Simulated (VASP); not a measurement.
# SnSe: the band gap up a ladder of functionals

Aim: compute the gap of SnSe from the cheapest level upwards and hold each value against experiment. The levels: LDA, PBEsol, PBE, r2SCAN, TB-mBJ, LAK, HSE06, HSEsol, r2SCANh, PBE + SOC and TB-mBJ + SOC. LASPH is on for some levels and off for others; the table marks which. The start is a cell from a database of measured crystal structures.

Method: LDA; plane waves and PAW (Sn_d, Se), in the first sound run; inputs show where later runs differ, in VASP 6.6.1.

**Measured values to reproduce.**

For SnSe, orthorhombic Pnma layered (pristine undoped p-type crystal polished to about 20 um, 295 K), “Giant Room‐Temperature Power Factor in p‐Type Thermoelectric SnSe under High Pressure” (2022, pmc:9284162) gives, by near-infrared absorption spectroscopy: band gap (indirect optical gap from absorption edge) 0.83 eV [indirect gap from room-temperature absorption edge of a polished piece about 20 µm thick].

Most raw output is cut from this account.

The database entry behind the starting cell differs from later determinations by our own check (a about 1 % short), so it need not match the best structure at ambient conditions.

## (1) The structure

The structure is orthorhombic, space group Pnma (No. 62). Conventional cell: a = 11.370 Å, b = 4.186 Å, c = 4.439 Å, α = 90.00°, β = 90.00°, γ = 90.00°. Nearest to Sn lie 5 Se at 2.72 to 3.34 Å. Nearest to Se lie 5 Sn at 2.72 to 3.34 Å. Farther neighbours and most contacts between anions are not listed.

As a file:

```
Sn Se
1.0
    11.37000    0.00000    0.00000
     0.00000    4.18600    0.00000
     0.00000    0.00000    4.43900
Sn Se
4 4
Direct
  0.11870 0.25000 0.09880
  0.38130 0.75000 0.59880
  0.61870 0.25000 0.40120
  0.88130 0.75000 0.90120
  0.85550 0.25000 0.48280
  0.64450 0.75000 0.98280
  0.35550 0.25000 0.01720
  0.14450 0.75000 0.51720
```

## (2) Bands with LDA, k 2×4×3

The mesh alone shows little of the dispersion and can miss band extrema, so KPOINTS_OPT adds a path through the symmetry points after the self-consistent cycle. LDA, the lowest rung, knows the local density alone.

The input, INCAR:

```
SYSTEM = SnSe
PREC = Accurate
ENCUT = 400
EDIFF = 1E-06
NELM = 100
ISMEAR = 0
SIGMA = 0.02
LREAL = .FALSE.
ALGO = Normal
GGA = CA
NBANDS = 61
LORBIT = 11
LWAVE = .FALSE.
LCHARG = .FALSE.
KPAR = 2
NCORE = 4
```

The input, POSCAR:

```
SnSe
1.0
   11.3700000000      0.0000000000      0.0000000000
    0.0000000000      4.1860000000      0.0000000000
    0.0000000000      0.0000000000      4.4390000000
Sn Se
4 4
Direct
    0.1187000000      0.2500000000      0.0988000000
    0.3813000000      0.7500000000      0.5988000000
    0.6187000000      0.2500000000      0.4012000000
    0.8813000000      0.7500000000      0.9012000000
    0.8555000000      0.2500000000      0.4828000000
    0.6445000000      0.7500000000      0.9828000000
    0.3555000000      0.2500000000      0.0172000000
    0.1445000000      0.7500000000      0.5172000000
```

The input, KPOINTS:

```
Automatic mesh
0
Gamma
2 4 3
0 0 0
```

The input, KPOINTS_OPT:

```
Line mode
12
Line-mode
Reciprocal
  0.00000000   0.00000000   0.00000000 GAMMA
  0.00000000   0.50000000   0.00000000 X

  0.00000000   0.50000000   0.00000000 X
  0.00000000   0.50000000   0.50000000 S

  0.00000000   0.50000000   0.50000000 S
  0.00000000   0.00000000   0.50000000 Y

  0.00000000   0.00000000   0.50000000 Y
  0.00000000   0.00000000   0.00000000 GAMMA

  0.00000000   0.00000000   0.00000000 GAMMA
  0.50000000   0.00000000   0.00000000 Z

  0.50000000   0.00000000   0.00000000 Z
  0.50000000   0.50000000   0.00000000 U

  0.50000000   0.50000000   0.00000000 U
  0.50000000   0.50000000   0.50000000 R

  0.50000000   0.50000000   0.50000000 R
  0.50000000   0.00000000   0.50000000 T

  0.50000000   0.00000000   0.50000000 T
  0.50000000   0.00000000   0.00000000 Z

  0.00000000   0.00000000   0.50000000 Y
  0.50000000   0.00000000   0.50000000 T

  0.50000000   0.50000000   0.00000000 U
  0.00000000   0.50000000   0.00000000 X

  0.00000000   0.50000000   0.50000000 S
  0.50000000   0.50000000   0.50000000 R
```

Potentials, in the order of the species: Sn_d and Se (PBE family, release 64).

Run with:

```
$ mpirun -np 8 vasp_std
```

It took 48 s on 8 MPI ranks of Intel Xeon 6975P-C (Granite Rapids), shared host; peak memory 1.5 GiB.

Spin-orbit coupling is off here; with elements this heavy it splits and shifts levels by tenths of an eV or more. The PAW data sets were made with PBE, though LDA sets exist; this is a small mismatch.

Numbers from this step:

```yaml
scf_cycles: 13
electrons: 80
bands: 61
irreducible_k_points: 12
symmetry_operations: 8
free_energy_toten: -38.17 eV
fermi_energy: 5.409 eV
pressure: -1.668 GPa
metallic: no
least_gap_on_mesh_and_path: 0.4785 eV
least_direct_gap_on_mesh_and_path: 0.6284 eV
valence_top_at_k: 0, 0, 0.3333
conduction_bottom_at_k: 0, 0.3182, 0
least_direct_gap_at_k: 0, 0.3182, 0
```

The electronic bands at the labelled points (eV, zero at the valence-band top; v1 is the highest filled band, c1 the lowest empty one):

```
          point     v4     v3     v2     v1    c1    c2    c3    c4
              Γ  -1.54  -1.12  -0.69  -0.53  0.67  2.77  2.94  2.98
0.45 of the way  -1.52  -0.80  -0.68  -0.40  1.04  1.12  2.36  2.58
              X  -1.00  -1.00  -0.81  -0.81  0.95  0.95  1.36  1.36
0.55 of the way  -2.08  -2.08  -0.98  -0.98  1.45  1.45  3.06  3.06
              S  -2.31  -2.31  -1.45  -1.45  2.70  2.70  3.03  3.03
0.55 of the way  -1.34  -1.34  -0.80  -0.80  1.34  1.34  2.63  2.63
              Y  -0.88  -0.88  -0.34  -0.34  1.15  1.15  1.49  1.49
0.55 of the way  -1.25  -1.17  -0.55  -0.39  0.95  1.45  2.16  2.24
              Γ  -1.54  -1.12  -0.69  -0.53  0.67  2.77  2.94  2.98
0.55 of the way  -1.80  -1.64  -0.64  -0.53  1.60  2.58  2.69  3.12
              Z  -1.84  -1.84  -0.56  -0.56  2.52  2.52  2.71  2.71
0.55 of the way  -1.59  -1.59  -0.47  -0.47  1.37  1.37  2.24  2.24
              U  -1.06  -1.06  -1.06  -1.06  1.42  1.42  1.42  1.42
0.45 of the way  -1.44  -1.44  -1.44  -1.44  2.22  2.22  2.22  2.22
              R  -1.50  -1.50  -1.50  -1.50  2.47  2.47  2.47  2.47
0.45 of the way  -1.76  -1.76  -1.23  -1.23  2.37  2.37  3.12  3.12
              T  -0.57  -0.57  -0.33  -0.33  1.13  1.13  1.56  1.56
0.55 of the way  -1.34  -1.34  -0.63  -0.63  1.97  1.97  2.51  2.51
              Z  -1.84  -1.84  -0.56  -0.56  2.52  2.52  2.71  2.71
      jump to Y  -0.88  -0.88  -0.34  -0.34  1.15  1.15  1.49  1.49
0.55 of the way  -0.67  -0.67  -0.30  -0.30  1.07  1.07  1.53  1.53
              T  -0.57  -0.57  -0.33  -0.33  1.13  1.13  1.56  1.56
      jump to U  -1.06  -1.06  -1.06  -1.06  1.42  1.42  1.42  1.42
0.45 of the way  -1.11  -1.11  -0.91  -0.91  1.14  1.14  1.50  1.50
              X  -1.00  -1.00  -0.81  -0.81  0.95  0.95  1.36  1.36
      jump to S  -2.31  -2.31  -1.45  -1.45  2.70  2.70  3.03  3.03
```

Of the projections kept (Sn, Se), the largest for each band there; the rest of the weight can lie on other orbitals:

```
point       v4       v3       v2       v1       c1       c2       c3       c4
    Γ  Se 0.83  Se 0.58  Se 0.75  Se 0.70  Sn 0.87  Sn 0.70  Sn 0.61  Sn 0.58
    X  Se 0.55  Se 0.55  Se 0.51  Se 0.51  Sn 0.68  Sn 0.68  Sn 0.60  Sn 0.60
    S  Se 0.56  Se 0.56  Se 0.68  Se 0.68  Sn 0.63  Sn 0.63  Se 0.53  Se 0.53
    Y  Sn 0.52  Sn 0.52  Sn 0.52  Sn 0.52  Sn 0.69  Sn 0.69  Sn 0.82  Sn 0.82
    Γ  Se 0.83  Se 0.58  Se 0.75  Se 0.70  Sn 0.87  Sn 0.70  Sn 0.61  Sn 0.58
    Z  Se 0.80  Se 0.80  Se 0.74  Se 0.74  Sn 0.61  Sn 0.61  Sn 0.68  Sn 0.68
```

Force by atom:

```
atom  x (eV/Å)  y (eV/Å)  z (eV/Å)   size
 Sn1    -0.077     0.000     0.102  0.128
 Sn2     0.077     0.000     0.102  0.128
 Sn3    -0.077     0.000    -0.102  0.128
 Sn4     0.077     0.000    -0.102  0.128
 Se5     0.245     0.000     0.104  0.266
 Se6    -0.245     0.000     0.104  0.266
 Se7     0.245     0.000    -0.104  0.266
 Se8    -0.245     0.000    -0.104  0.266
```

The gap is 0.48 eV, indirect.

## (3) Bands with PBEsol, k 2×4×3

This step: PBEsol; plane waves and PAW (Sn_d, Se) (VASP 6.6.1).

PBEsol restores the gradient expansion of exchange and is tuned for the cells of solids.

Edit INCAR of step 2 so:

```diff
@@ -9,3 +9,3 @@
 ALGO = Normal
-GGA = CA
+GGA = PS
 NBANDS = 61
```

POSCAR is that of step 2.

KPOINTS is that of step 2.

KPOINTS_OPT is that of step 2.

Run with:

```
$ mpirun -np 8 vasp_std
```

The job ended after 46 s (8 MPI ranks; peak memory 1.5 GiB; 6.1 min of CPU time).

The PAW data sets were made with PBE, which is usual practice but a small mismatch for other functionals.

This step gave:

```
free energy (TOTEN)               : -35.91 eV
Fermi energy                      : 5.517 eV
pressure                          : -0.3411 GPa
least gap on mesh and path        : 0.4875 eV
least direct gap on mesh and path : 0.6235 eV
```

Electronic bands along the path, in eV, zero at the valence-band top; v1 is the highest filled band, c1 the lowest empty one:

```
          point     v4     v3     v2     v1    c1    c2    c3    c4
              Γ  -1.56  -1.12  -0.70  -0.53  0.68  2.79  2.91  2.94
0.45 of the way  -1.53  -0.80  -0.70  -0.38  1.06  1.12  2.39  2.60
              X  -1.01  -1.01  -0.81  -0.81  0.94  0.94  1.39  1.39
0.55 of the way  -2.10  -2.10  -0.98  -0.98  1.46  1.46  3.07  3.07
              S  -2.32  -2.32  -1.47  -1.47  2.72  2.72  3.04  3.04
0.55 of the way  -1.34  -1.34  -0.81  -0.81  1.35  1.35  2.65  2.65
              Y  -0.88  -0.88  -0.33  -0.33  1.17  1.17  1.51  1.51
0.55 of the way  -1.25  -1.18  -0.56  -0.38  0.97  1.46  2.18  2.26
              Γ  -1.56  -1.12  -0.70  -0.53  0.68  2.79  2.91  2.94
0.55 of the way  -1.81  -1.66  -0.65  -0.53  1.62  2.56  2.67  3.13
              Z  -1.86  -1.86  -0.57  -0.57  2.50  2.50  2.72  2.72
0.55 of the way  -1.59  -1.59  -0.47  -0.47  1.38  1.38  2.25  2.25
              U  -1.06  -1.06  -1.06  -1.06  1.43  1.43  1.43  1.43
0.45 of the way  -1.45  -1.45  -1.45  -1.45  2.23  2.23  2.23  2.23
              R  -1.51  -1.51  -1.51  -1.51  2.46  2.46  2.46  2.46
0.45 of the way  -1.77  -1.77  -1.24  -1.24  2.38  2.38  3.14  3.14
              T  -0.58  -0.58  -0.31  -0.31  1.15  1.15  1.58  1.58
0.55 of the way  -1.34  -1.34  -0.64  -0.64  1.98  1.98  2.53  2.53
              Z  -1.86  -1.86  -0.57  -0.57  2.50  2.50  2.72  2.72
      jump to Y  -0.88  -0.88  -0.33  -0.33  1.17  1.17  1.51  1.51
0.55 of the way  -0.67  -0.67  -0.29  -0.29  1.08  1.08  1.55  1.55
              T  -0.58  -0.58  -0.31  -0.31  1.15  1.15  1.58  1.58
      jump to U  -1.06  -1.06  -1.06  -1.06  1.43  1.43  1.43  1.43
0.45 of the way  -1.11  -1.11  -0.91  -0.91  1.14  1.14  1.52  1.52
              X  -1.01  -1.01  -0.81  -0.81  0.94  0.94  1.39  1.39
      jump to S  -2.32  -2.32  -1.47  -1.47  2.72  2.72  3.04  3.04
```

Of the projections kept (Sn, Se), the largest for each band there; the rest of the weight can lie on other orbitals:

```
point       v4       v3       v2       v1       c1       c2       c3       c4
    Γ  Se 0.83  Se 0.57  Se 0.74  Se 0.70  Sn 0.87  Sn 0.70  Sn 0.61  Sn 0.58
    X  Se 0.55  Se 0.55  Sn 0.50  Sn 0.50  Sn 0.69  Sn 0.69  Sn 0.60  Sn 0.60
    S  Se 0.56  Se 0.56  Se 0.67  Se 0.67  Sn 0.63  Sn 0.63  Se 0.53  Se 0.53
    Y  Sn 0.51  Sn 0.51  Sn 0.53  Sn 0.53  Sn 0.69  Sn 0.69  Sn 0.82  Sn 0.82
    Γ  Se 0.83  Se 0.57  Se 0.74  Se 0.70  Sn 0.87  Sn 0.70  Sn 0.61  Sn 0.58
    Z  Se 0.80  Se 0.80  Se 0.74  Se 0.74  Sn 0.62  Sn 0.62  Sn 0.67  Sn 0.67
```

Force by atom:

```
atom  x (eV/Å)  y (eV/Å)  z (eV/Å)   size
 Sn1    -0.148     0.000     0.045  0.155
 Sn2     0.148     0.000     0.045  0.155
 Sn3    -0.148     0.000    -0.045  0.155
 Sn4     0.148     0.000    -0.045  0.155
 Se5     0.292     0.000     0.058  0.298
 Se6    -0.292     0.000     0.058  0.298
 Se7     0.292     0.000    -0.058  0.298
 Se8    -0.292     0.000    -0.058  0.298
```

The gap is 0.49 eV, indirect. Against LDA that is +0.01 eV; the cost is about the same.

## (4) Bands with PBE, k 2×4×3

This step: PBE; plane waves and PAW (Sn_d, Se) (VASP 6.6.1).

PBE, the usual starting point, adds the gradient of the density.

Edit INCAR of step 3 so:

```diff
@@ -9,3 +9,3 @@
 ALGO = Normal
-GGA = PS
+GGA = PE
 NBANDS = 61
```

POSCAR is that of step 3.

KPOINTS is that of step 3.

KPOINTS_OPT is that of step 3.

Run with:

```
$ mpirun -np 8 vasp_std
```

Run time: 47 s. Hardware: 8 MPI ranks; peak memory 1.5 GiB.

At this level the cell is under a pressure of 2.6 GPa, so at these settings it is away from equilibrium.

The electronic bands at the labelled points (eV, zero at the valence-band top; v1 is the highest filled band, c1 the lowest empty one):

```
          point     v4     v3     v2     v1    c1    c2    c3    c4
              Γ  -1.57  -1.11  -0.70  -0.53  0.74  2.84  2.99  3.02
0.45 of the way  -1.53  -0.79  -0.70  -0.37  1.12  1.17  2.43  2.64
              X  -0.99  -0.99  -0.80  -0.80  1.01  1.01  1.44  1.44
0.55 of the way  -2.09  -2.09  -0.98  -0.98  1.50  1.50  3.10  3.10
              S  -2.30  -2.30  -1.46  -1.46  2.76  2.76  3.07  3.07
0.55 of the way  -1.34  -1.34  -0.80  -0.80  1.40  1.40  2.69  2.69
              Y  -0.84  -0.84  -0.31  -0.31  1.22  1.22  1.55  1.55
0.55 of the way  -1.24  -1.17  -0.56  -0.37  1.03  1.51  2.21  2.31
              Γ  -1.57  -1.11  -0.70  -0.53  0.74  2.84  2.99  3.02
0.55 of the way  -1.79  -1.67  -0.65  -0.53  1.66  2.64  2.75  3.17
              Z  -1.87  -1.87  -0.57  -0.57  2.57  2.57  2.77  2.77
0.55 of the way  -1.58  -1.58  -0.46  -0.46  1.43  1.43  2.30  2.30
              U  -1.04  -1.04  -1.04  -1.04  1.47  1.47  1.47  1.47
0.45 of the way  -1.44  -1.44  -1.44  -1.44  2.27  2.27  2.27  2.27
              R  -1.51  -1.51  -1.51  -1.51  2.52  2.52  2.52  2.52
0.45 of the way  -1.76  -1.76  -1.23  -1.23  2.42  2.42  3.18  3.18
              T  -0.56  -0.56  -0.29  -0.29  1.20  1.20  1.61  1.61
0.55 of the way  -1.32  -1.32  -0.64  -0.64  2.03  2.03  2.56  2.56
              Z  -1.87  -1.87  -0.57  -0.57  2.57  2.57  2.77  2.77
      jump to Y  -0.84  -0.84  -0.31  -0.31  1.22  1.22  1.55  1.55
0.55 of the way  -0.65  -0.65  -0.27  -0.27  1.14  1.14  1.58  1.58
              T  -0.56  -0.56  -0.29  -0.29  1.20  1.20  1.61  1.61
      jump to U  -1.04  -1.04  -1.04  -1.04  1.47  1.47  1.47  1.47
0.45 of the way  -1.09  -1.09  -0.90  -0.90  1.19  1.19  1.57  1.57
              X  -0.99  -0.99  -0.80  -0.80  1.01  1.01  1.44  1.44
      jump to S  -2.30  -2.30  -1.46  -1.46  2.76  2.76  3.07  3.07
```

Of the projections kept (Sn, Se), the largest for each band there; the rest of the weight can lie on other orbitals:

```
point       v4       v3       v2       v1       c1       c2       c3       c4
    Γ  Se 0.84  Se 0.57  Se 0.74  Se 0.70  Sn 0.86  Sn 0.70  Sn 0.62  Sn 0.58
    X  Se 0.53  Se 0.53  Sn 0.50  Sn 0.50  Sn 0.69  Sn 0.69  Sn 0.60  Sn 0.60
    S  Se 0.56  Se 0.56  Se 0.67  Se 0.67  Sn 0.63  Sn 0.63  Se 0.52  Se 0.52
    Y  Sn 0.51  Sn 0.51  Sn 0.53  Sn 0.53  Sn 0.70  Sn 0.70  Sn 0.83  Sn 0.83
    Γ  Se 0.84  Se 0.57  Se 0.74  Se 0.70  Sn 0.86  Sn 0.70  Sn 0.62  Sn 0.58
    Z  Se 0.81  Se 0.81  Se 0.74  Se 0.74  Sn 0.62  Sn 0.62  Sn 0.68  Sn 0.68
```

The gap is 0.55 eV, indirect. Against LDA that is +0.07 eV; the cost is about the same.

## (5) Bands with r2SCAN, k 2×4×3

This step: r2SCAN; plane waves and PAW (Sn_d, Se) (VASP 6.6.1).

r2SCAN adds the kinetic-energy density, costs more than a GGA and is run with LASPH.

Edit INCAR of step 4 so:

```diff
@@ -9,3 +9,4 @@
 ALGO = Normal
-GGA = PE
+METAGGA = R2SCAN
+LASPH = .TRUE.
 NBANDS = 61
```

POSCAR is that of step 4.

KPOINTS is that of step 4.

KPOINTS_OPT is that of step 4.

Run with:

```
$ mpirun -np 8 vasp_std
```

Elapsed: 2.3 min, on 8 MPI ranks; peak memory 1.6 GiB; 18 min of CPU time.

The electronic bands at the labelled points (eV, zero at the valence-band top; v1 is the highest filled band, c1 the lowest empty one):

```
          point     v4     v3     v2     v1    c1    c2    c3    c4
              Γ  -1.73  -1.15  -0.77  -0.57  0.96  3.16  3.32  3.34
0.45 of the way  -1.62  -0.80  -0.78  -0.34  1.37  1.42  2.71  2.88
              X  -1.01  -1.01  -0.84  -0.84  1.27  1.27  1.75  1.75
0.55 of the way  -2.21  -2.21  -1.04  -1.04  1.76  1.76  3.37  3.37
              S  -2.41  -2.41  -1.54  -1.54  3.03  3.03  3.33  3.33
0.55 of the way  -1.40  -1.40  -0.86  -0.86  1.68  1.68  2.94  2.94
              Y  -0.79  -0.79  -0.23  -0.23  1.45  1.45  1.72  1.72
0.55 of the way  -1.27  -1.22  -0.60  -0.35  1.27  1.79  2.41  2.57
              Γ  -1.73  -1.15  -0.77  -0.57  0.96  3.16  3.32  3.34
0.55 of the way  -1.84  -1.82  -0.71  -0.58  1.88  2.96  3.08  3.46
              Z  -2.02  -2.02  -0.62  -0.62  2.88  2.88  3.04  3.04
0.55 of the way  -1.63  -1.63  -0.48  -0.48  1.66  1.66  2.56  2.56
              U  -1.05  -1.05  -1.05  -1.05  1.74  1.74  1.74  1.74
0.45 of the way  -1.51  -1.51  -1.51  -1.51  2.54  2.54  2.54  2.54
              R  -1.61  -1.61  -1.61  -1.61  2.82  2.82  2.82  2.82
0.45 of the way  -1.85  -1.85  -1.29  -1.29  2.68  2.68  3.51  3.51
              T  -0.57  -0.57  -0.22  -0.22  1.41  1.41  1.78  1.78
0.55 of the way  -1.31  -1.31  -0.70  -0.70  2.30  2.30  2.78  2.78
              Z  -2.02  -2.02  -0.62  -0.62  2.88  2.88  3.04  3.04
      jump to Y  -0.79  -0.79  -0.23  -0.23  1.45  1.45  1.72  1.72
0.55 of the way  -0.64  -0.64  -0.21  -0.21  1.38  1.38  1.76  1.76
              T  -0.57  -0.57  -0.22  -0.22  1.41  1.41  1.78  1.78
      jump to U  -1.05  -1.05  -1.05  -1.05  1.74  1.74  1.74  1.74
0.45 of the way  -1.10  -1.10  -0.93  -0.93  1.45  1.45  1.86  1.86
              X  -1.01  -1.01  -0.84  -0.84  1.27  1.27  1.75  1.75
      jump to S  -2.41  -2.41  -1.54  -1.54  3.03  3.03  3.33  3.33
```

Of the projections kept (Sn, Se), the largest for each band there; the rest of the weight can lie on other orbitals:

```
point       v4       v3       v2       v1       c1       c2       c3       c4
    Γ  Se 0.83  Se 0.54  Se 0.73  Se 0.69  Sn 0.86  Sn 0.71  Sn 0.63  Sn 0.60
    X  Sn 0.51  Sn 0.51  Sn 0.50  Sn 0.50  Sn 0.70  Sn 0.70  Sn 0.62  Sn 0.62
    S  Se 0.55  Se 0.55  Se 0.66  Se 0.66  Sn 0.64  Sn 0.64  Sn 0.50  Sn 0.50
    Y  Se 0.52  Se 0.52  Sn 0.55  Sn 0.55  Sn 0.73  Sn 0.73  Sn 0.83  Sn 0.83
    Γ  Se 0.83  Se 0.54  Se 0.73  Se 0.69  Sn 0.86  Sn 0.71  Sn 0.63  Sn 0.60
    Z  Se 0.81  Se 0.81  Se 0.73  Se 0.73  Sn 0.62  Sn 0.62  Sn 0.71  Sn 0.71
```

The gap is 0.84 eV, indirect. Against LDA that is +0.36 eV; this run took 2.9 times the core time.

## (6) Bands with TB-mBJ, k 2×4×3

This step: TB-mBJ; plane waves and PAW (Sn_d, Se) (VASP 6.6.1).

TB-mBJ is a local potential fitted to gaps: it costs far less than a hybrid but gives no energy.

Edit INCAR of step 5 so:

```diff
@@ -4,3 +4,3 @@
 EDIFF = 1E-06
-NELM = 100
+NELM = 150
 ISMEAR = 0
@@ -9,3 +9,3 @@
 ALGO = Normal
-METAGGA = R2SCAN
+METAGGA = MBJ
 LASPH = .TRUE.
```

POSCAR is that of step 5.

KPOINTS is that of step 5.

KPOINTS_OPT is that of step 5.

Run with:

```
$ mpirun -np 8 vasp_std
```

It took 67 s on 8 MPI ranks; peak memory 1.6 GiB.

This functional is a potential without an energy, so its energies, forces and stress mean nothing and are not read.

The electronic bands at the labelled points (eV, zero at the valence-band top; v1 is the highest filled band, c1 the lowest empty one):

```
          point     v4     v3     v2     v1    c1    c2    c3    c4
              Γ  -1.73  -1.09  -0.74  -0.55  1.08  3.19  3.37  3.38
0.45 of the way  -1.56  -0.75  -0.74  -0.30  1.47  1.50  2.73  2.89
              X  -0.90  -0.90  -0.77  -0.77  1.37  1.37  1.78  1.78
0.55 of the way  -2.14  -2.14  -0.98  -0.98  1.80  1.80  3.33  3.33
              S  -2.28  -2.28  -1.47  -1.47  3.03  3.03  3.27  3.27
0.55 of the way  -1.33  -1.33  -0.81  -0.81  1.73  1.73  2.95  2.95
              Y  -0.70  -0.70  -0.17  -0.17  1.55  1.55  1.79  1.79
0.55 of the way  -1.24  -1.14  -0.57  -0.33  1.37  1.87  2.45  2.65
              Γ  -1.73  -1.09  -0.74  -0.55  1.08  3.19  3.37  3.38
0.55 of the way  -1.81  -1.74  -0.68  -0.56  1.93  3.01  3.13  3.47
              Z  -2.00  -2.00  -0.61  -0.61  2.88  2.88  3.09  3.09
0.55 of the way  -1.53  -1.53  -0.45  -0.45  1.73  1.73  2.58  2.58
              U  -0.95  -0.95  -0.95  -0.95  1.78  1.78  1.78  1.78
0.45 of the way  -1.42  -1.42  -1.42  -1.42  2.53  2.53  2.53  2.53
              R  -1.55  -1.55  -1.55  -1.55  2.82  2.82  2.82  2.82
0.45 of the way  -1.77  -1.77  -1.21  -1.21  2.65  2.65  3.48  3.48
              T  -0.53  -0.53  -0.17  -0.17  1.52  1.52  1.85  1.85
0.55 of the way  -1.22  -1.22  -0.68  -0.68  2.33  2.33  2.80  2.80
              Z  -2.00  -2.00  -0.61  -0.61  2.88  2.88  3.09  3.09
      jump to Y  -0.70  -0.70  -0.17  -0.17  1.55  1.55  1.79  1.79
0.55 of the way  -0.59  -0.59  -0.16  -0.16  1.49  1.49  1.82  1.82
              T  -0.53  -0.53  -0.17  -0.17  1.52  1.52  1.85  1.85
      jump to U  -0.95  -0.95  -0.95  -0.95  1.78  1.78  1.78  1.78
0.45 of the way  -0.98  -0.98  -0.84  -0.84  1.53  1.53  1.87  1.87
              X  -0.90  -0.90  -0.77  -0.77  1.37  1.37  1.78  1.78
      jump to S  -2.28  -2.28  -1.47  -1.47  3.03  3.03  3.27  3.27
```

Of the projections kept (Sn, Se), the largest for each band there; the rest of the weight can lie on other orbitals:

```
point       v4       v3       v2       v1       c1       c2       c3       c4
    Γ  Se 0.85  Se 0.56  Se 0.74  Se 0.70  Sn 0.85  Sn 0.71  Sn 0.62  Sn 0.60
    X  Sn 0.52  Sn 0.52  Se 0.52  Se 0.52  Sn 0.70  Sn 0.70  Sn 0.59  Sn 0.59
    S  Se 0.56  Se 0.56  Se 0.67  Se 0.67  Sn 0.63  Sn 0.63  Sn 0.50  Sn 0.50
    Y  Se 0.56  Se 0.56  Sn 0.53  Sn 0.53  Sn 0.72  Sn 0.72  Sn 0.83  Sn 0.83
    Γ  Se 0.85  Se 0.56  Se 0.74  Se 0.70  Sn 0.85  Sn 0.71  Sn 0.62  Sn 0.60
    Z  Se 0.83  Se 0.83  Se 0.73  Se 0.73  Sn 0.62  Sn 0.62  Sn 0.71  Sn 0.71
```

The gap is 0.94 eV, indirect. Against LDA that is +0.46 eV; this run took 1.4 times the core time.

(Continued in part 2 of 3.)

[Lines on the potential files, build, host, timing and source positions are cut from VASP's logs without a mark.]

[Logs are printed without paths, hosts, clocks, repeated set-up lines and the standing remarks that a program may print on its own settings, such as how far it seeks lower states.]

[Hosts, paths, dates, database ids (printed as entryN), source tags and the programs' standing remarks are cut or masked in the printed files.]

[A measured line is paired with the nearest computed mode of its activity, which favours agreement.]

[In band tables of VASP the shares of atoms and orbitals are scaled to a sum of 1 inside the atoms' spheres.]
